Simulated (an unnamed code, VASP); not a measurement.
# Two plane-wave programs on Rb8H7 (a cell with a defect)

```
Rb H
1.0
     0.00000    6.04438    6.04438
     6.04438    0.00000    6.04438
     6.04438    6.04438    0.00000
Rb H
8 7
Direct
  0.95437 0.54563 0.50000
  0.98015 0.51985 0.00000
  0.01523 0.01523 0.49983
  0.01523 0.01523 0.96971
  0.48477 0.48477 0.50017
  0.48477 0.48477 0.03029
  0.54563 0.95437 0.50000
  0.51985 0.98015 0.00000
  0.25000 0.25000 0.50000
  0.24231 0.76048 0.24861
  0.25769 0.73952 0.75139
  0.76048 0.24231 0.24861
  0.73952 0.25769 0.75139
  0.75000 0.75000 0.23711
  0.75000 0.75000 0.76289
```

Change from the starting cell: atom 9 (H) set half-way to the vacancy, atoms relaxed in the symmetry of that start.

Alike in both runs: functional PBE; k mesh 4 × 4 × 4; occupations gaussian, width 0.05 eV; no spin polarisation.

The unnamed code relaxed the structure, and its values are those at the end. VASP's run is a single point on that final structure, the one shown.

```csv
,VASP,unnamed code
version,VASP 6.6.1,unnamed code
potentials or method,"VASP PAW PBE potentials, release 64 (Rb_sv, H)","scalar-relativistic, plane waves, PAW"
plane-wave cutoff (eV),520,420
valence electrons in the cell,79,79
```

|  | VASP | unnamed code | unnamed code less VASP |
| --- | --- | --- | --- |
| gap on the k mesh at the Fermi level (eV) | none | none | - |
| pressure (GPa) | 0.8 | 0.8 | 0.00 |

A gap of «none» marks a metal or a gap that the smearing closes. The unnamed code warned: «stress_scf_threshold_loose».

Time and hardware:

|  | unnamed code | VASP |
| --- | --- | --- |
| wall time | 45 s | not given |
| run on | 4 threads | 1 core |
| processor | AMD EPYC 7R43 (Zen 3) | Intel Xeon Platinum 8488C (Sapphire Rapids) |
| launch command | `dft run input.yaml --threads 4 --pin off --max-ram 9216MiB --backend cpu --events-out ev --progress --plain --runs-dir out` | `mpirun -np 1 vasp_std > vasp.out` |

Each time is that of a single run on a host shared with other jobs, which can slow it. The unnamed code's time covers its whole relaxation, of 6 steps. The unnamed code was a development build. These times show the scale of the cost.
